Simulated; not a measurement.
# PtRh (R-3m): reference runs

How does PtRh come out in PBE? The cell is run as given.

Everything below comes from runs of the program. Logs are shortened: lines on timing, memory, paths and dates and some standing lists are left out, and cuts for length are marked.

## (1) The structure

Symmetry: R-3m, No. 166, trigonal system. Conventional cell: a = 2.741 Å, b = 2.741 Å, c = 13.429 Å, α = 90.00°, β = 90.00°, γ = 120.00°. Pt (site symmetry -3m) is surrounded by 6 Pt at 2.74 Å and 6 Rh at 2.74 Å. Around Rh (site symmetry -3m) lie 6 Rh at 2.74 Å and 6 Pt at 2.74 Å.

The cell comes from a database or a generator and needn't be the stable form of this composition.

## (2) Single point, PBE

The input, input.yaml:

```yaml
crystal:
  lattice:
    - [1.370260657, 0.7911203592, 4.4762400203]
    - [-1.370260657, 0.7911203592, 4.4762400203]
    - [0.0, -1.5822407183, 4.4762400203]
  atoms:
    - { symbol: Pt, position: [0.0, 0.0, 0.0] }
    - { symbol: Rh, position: [0.5, 0.5, 0.5] }
kpoints:
  mp_grid: { grid: [11, 11, 11] }
scf:
  occupations: { method: fermi_dirac, width: 0.05 }
hamiltonian:
  xc: pbe
  pseudopotentials: { kind: all_electron, lapw: { basis_error: 0.001 } }
output:
  forces: true
  stress: true
  eigenvalues: true
  populations: true
```

Potentials or basis: all-electron LAPW, scalar-relativistic.

Launch:

```
$ dft run input.yaml --threads 1 --pin off --max-ram 3072MiB --backend cpu --events-out ev --progress --plain --runs-dir out
```

Output:

```text
Warning: RAYON_NUM_THREADS=1 ignored (pool sized by the plan → 1); use --threads N
Pt: projections on atomic orbitals take those of the free atom 1s2 2s2 2p6 3s2 3p6 3d10 4s2 4p6 4d10 4f14 5s2 5p6 5d9 6s1, of charge +0.00 (hamiltonian.pseudopotentials.projection_atoms)
Rh: projections on atomic orbitals take those of the free atom 1s2 2s2 2p6 3s2 3p6 3d10 4s2 4p6 4d8 5s1, of charge +0.00 (hamiltonian.pseudopotentials.projection_atoms)
LAPW: plane waves up to 8.540 Å⁻¹, error target 1.0e-3 eV per atom; small_component_spin mean_spin; Rh in spheres of 1.370 Å, 27 of its electrons in bands, Dirac shells []; Pt in spheres of 1.370 Å, 42 of its electrons in bands, Dirac shells [] (how accurate: hamiltonian.pseudopotentials.lapw.basis_error, Limitations)
Engine: dft, aarch64-unknown-linux-gnu
Pseudopotentials: kind: all_electron
Pseudopotential: Pt, LAPW, valence charge 42, lapw/all_electron/scalar/gaussian/Pt, Koelling and Harmon's equation, gaussian nucleus
Pseudopotential: Rh, LAPW, valence charge 27, lapw/all_electron/scalar/gaussian/Rh, Koelling and Harmon's equation, gaussian nucleus
Functional definition: PBE
  parameter kappa = 0.804
  parameter beta = 0.06672455060314922
  exchange = pbe_x(kappa = kappa, mu = beta*pi^2/3)
  correlation = pbe_c(beta = beta)
Crystal: 2 atoms, lattice volume = 29.115 Å³
Basis set: ecut = 277.90059679908785 eV, 325 PW (Γ), FFT grids on a1−a3, a2−a3, a3, exchange–correlation at level 2
Bands: 42, of which v1, the nominal top of the filled ones, is band 35 counted from 1 (34 counted from 0)
Symmetry: 12 space group operations
Space group: R-3m (ITA 166), of the structure as read, at distance tolerance 3.1e-5 Å
k-points: 146 of 1331
Non-local potential: Pt, projectors of the file, none
Non-local potential: Rh, projectors of the file, none
Initial density: superposition of atomic densities (chi_scale 0.1, normalization cell)
Initial wavefunctions: plane waves of lowest kinetic energy (no species holds an atomic orbital)
Functional: x = pbe(κ = 0.804, μ = 0.2195149727645171), c = pbe(β = 0.06672455060314922)
iter 1 solved again at ethr=2.06e-3 eV; its pass at ethr=1.00e-1 eV (dr2=1.42e0 eV) is discarded
SCF iter   1: F=—  HF=-631145.610680 eV  |F-HF|=—  |Δ(HF+E_count)|=         —  Δρ=4.74e-2  dr2=1.42e0  ethr=2.06e-3  ⟨swp⟩=2.0  Hψ=37833  notcnv=0
preconditioner: auto → Kerker (q_TF=auto, 3.150 Å⁻¹)  [metal: Δε(μ)=0.003 eV  Ē_g=12.724 eV  σ=0.050 eV  W_gap=0.01  n_scr=16 (ndim 8)  ℏωp=30.0 eV  f_vac=0.000  D(μ)=3.51/eV (n_scr^D=48)]
SCF iter   2: F=—  HF=-631145.029533 eV  |F-HF|=—  |Δ(HF+E_count)|=   5.81e-1  Δρ=3.81e-2  dr2=1.18e0  ethr=2.06e-3  ⟨swp⟩=2.3  Hψ=17422  notcnv=0
SCF iter   3: F=—  HF=-631144.789675 eV  |F-HF|=—  |Δ(HF+E_count)|=   2.40e-1  Δρ=3.32e-2  dr2=1.12e0  ethr=1.70e-3  ⟨swp⟩=2.0  Hψ=17390  notcnv=0
SCF iter   4: F=—  HF=-631144.656348 eV  |F-HF|=—  |Δ(HF+E_count)|=   1.33e-1  Δρ=1.78e-2  dr2=3.11e-1  ethr=1.62e-3  ⟨swp⟩=2.0  Hψ=15819  notcnv=0
iter 5 solved again at ethr=2.66e-5 eV; its pass at ethr=4.51e-4 eV (dr2=1.84e-2 eV) is discarded
SCF iter   5: F=—  HF=-631144.618000 eV  |F-HF|=—  |Δ(HF+E_count)|=   3.83e-2  Δρ=4.99e-3  dr2=1.84e-2  ethr=2.66e-5  ⟨swp⟩=2.0  Hψ=31059  notcnv=0
SCF iter   6: F=—  HF=-631144.617493 eV  |F-HF|=—  |Δ(HF+E_count)|=         —  Δρ=3.47e-3  dr2=1.32e-2  ethr=2.66e-5  ⟨swp⟩=2.0  Hψ=17887  notcnv=0
the basis was enlarged: its passes take 412.5 KiB over the memory plan, 1 of 1 planned eigensolver slots
SCF iter   7: F=—  HF=-631144.616324 eV  |F-HF|=—  |Δ(HF+E_count)|=   1.17e-3  Δρ=1.17e-3  dr2=1.39e-3  ethr=1.92e-5  ⟨swp⟩=2.0  Hψ=17063  notcnv=0
SCF iter   8: F=—  HF=-631144.616199 eV  |F-HF|=—  |Δ(HF+E_count)|=   1.25e-4  Δρ=2.86e-4  dr2=1.63e-5  ethr=2.01e-6  ⟨swp⟩=2.0  Hψ=17887  notcnv=0
SCF iter   9: F=—  HF=-631144.616200 eV  |F-HF|=—  |Δ(HF+E_count)|=   1.27e-6  Δρ=1.30e-4  dr2=1.07e-5  ethr=2.36e-8  ⟨swp⟩=2.0  Hψ=17886  notcnv=0
SCF iter  10: F=—  HF=-631144.616200 eV  |F-HF|=—  |Δ(HF+E_count)|=   1.03e-7  Δρ=6.29e-5  dr2=3.29e-6  ethr=1.55e-8  ⟨swp⟩=2.0  Hψ=17886  notcnv=0
SCF iter  11: F=-631144.616200 eV  HF=-631144.616200 eV  |F-HF|=5.23e-8  |Δ(HF+E_count)|=   3.92e-7  Δρ=1.33e-5  dr2=5.15e-8  ethr=4.76e-9  ⟨swp⟩=2.0  Hψ=17886  notcnv=0
SCF 1 converged in 11 iterations: F = -631144.616200 eV  dr2 = 5.15e-8
SCF converged after 11 iterations
Free energy (F): -631144.616200 eV
Harris-Foulkes:  -631144.616200 eV  (|F-HF|=5.23e-8)
Internal energy: -631144.581994 eV  (E = F + TS)
E sigma→0 (E₀):  -631144.599097 eV
Entropy (-TS):   -0.034206 eV (-17.103 meV/atom)
Fermi energy:    26.564283 eV
--- Per-component energies (eV) ---
  E_band       = -6128.697204
  E_kinetic    = 704511.474671
  E_xc         = -13474.697940
  E_electrostatic = -1322181.358725  (all electrons and nuclei)
  E_smearing   = -0.034206  (= −TS)
  E_closure    = 0.000000  (closes the sum)
  E_atoms      = -631131.244417  (free atoms, spherical and without spin; not in F)
  Σ components = -631144.616200   (vs F -631144.616200, Δ=0.00e0)
  Basis errors (estimates in eV, not in F): energy 1.8e-4 per atom: plane waves 1.4e-4 (1.0e-4 summed), levels above the bands 5.4e-136, relativity 6.6e-8, radial functions 4.3e-5, core shells 1.8e-7; eigenvalues (radial functions only) 5.7e-6; not estimated: angular momenta, meshes, grids; target (lapw.basis_error) 1.0e-3; muffin-tin radii Rh 1.370 Å, Pt 1.370 Å
--- Forces (eV/Å), atoms counted from 1 ---
  atom   1  Pt     0.00000000    -0.00000000     0.00000000
  atom   2  Rh     0.00000000     0.00000000     0.00000000
  max |Σ_I F_I| component: 2.10e-30 eV/Å
--- Stress (GPa, compression-positive) ---
        5.475501       0.000000       0.000000
        0.000000       5.475501      -0.000000
        0.000000      -0.000000       5.042649
  P = ⅓ Tr σ = 5.3312 GPa (53.312 kbar)
--- Band table (eV; the first three rows and the last of 146) ---
  k-point 0: bands = ["-277.0226", "-277.0055", "-277.0055", "-276.9689", "-276.9689", "-270.1746", "-270.1746", "-270.1411", "-270.1267", "-270.1267", "-72.2194", "-52.0731", "-40.7646", "-40.7425", "-40.7425", "-40.7159", "-40.7159", "-40.7147", "-40.7071", "-26.4637", "-26.2207", "-26.2207", "-19.9388", "-19.7106", "-19.7106", "17.1073", "19.9823", "22.6284", "22.6284", "23.2197", "23.3990", "23.3990", "25.2507", "25.2507", "26.6036", "26.8551", "26.8551", "33.7232", "41.1055", "41.8076", "46.3875", "46.3875"]
  k-point 1: bands = ["-277.0226", "-277.0055", "-277.0055", "-276.9689", "-276.9689", "-270.1746", "-270.1746", "-270.1411", "-270.1267", "-270.1267", "-72.2174", "-52.0684", "-40.7645", "-40.7426", "-40.7425", "-40.7159", "-40.7158", "-40.7150", "-40.7070", "-26.4587", "-26.2537", "-26.2287", "-19.9350", "-19.7480", "-19.7196", "17.4205", "20.2122", "22.4535", "22.8391", "23.1758", "23.3557", "23.5222", "24.9855", "25.2832", "25.3051", "26.7548", "28.5458", "33.7131", "41.5601", "42.2134", "45.3524", "45.6776"]
  k-point 2: bands = ["-277.0226", "-277.0055", "-277.0055", "-276.9689", "-276.9689", "-270.1746", "-270.1746", "-270.1411", "-270.1267", "-270.1267", "-72.2118", "-52.0560", "-40.7642", "-40.7430", "-40.7426", "-40.7159", "-40.7159", "-40.7155", "-40.7065", "-26.4455", "-26.3417", "-26.2504", "-19.9250", "-19.8479", "-19.7437", "18.2870", "20.7945", "22.0832", "22.6393", "23.3983", "23.5897", "23.8474", "24.0572", "24.7973", "25.5251", "26.4945", "30.3272", "33.9342", "41.5359", "43.2217", "43.8163", "44.1966"]
  k-point 145: bands = ["-277.0226", "-277.0055", "-277.0055", "-276.9689", "-276.9689", "-270.1746", "-270.1746", "-270.1411", "-270.1267", "-270.1267", "-72.2173", "-52.0686", "-40.7645", "-40.7426", "-40.7425", "-40.7159", "-40.7158", "-40.7150", "-40.7070", "-26.4500", "-26.2538", "-26.2286", "-19.9512", "-19.7480", "-19.7200", "18.5092", "20.7221", "22.2222", "22.5176", "23.1189", "23.1774", "23.9627", "24.2209", "24.7679", "25.1003", "25.9145", "26.2036", "40.4971", "41.0913", "43.0788", "44.0913", "47.2753"]
--- Löwdin populations: 2 sites ---
  site symbol       q [e]
     0     Pt     77.7853
     1     Rh     44.9725
  spilling = 0.001969 (of n_electrons = 123.000000)
```

It took 72 s on 1 thread of Arm Neoverse V1, shared host; peak memory 0.71 GiB.

What came out:

```yaml
Free_energy: -631144.6162 eV
Pressure: 5.3 GPa
Band_gap_on_the_k_mesh: none (metal or under the smearing width)
```

Spin-orbit coupling is left out, which matters for the levels of Pt.
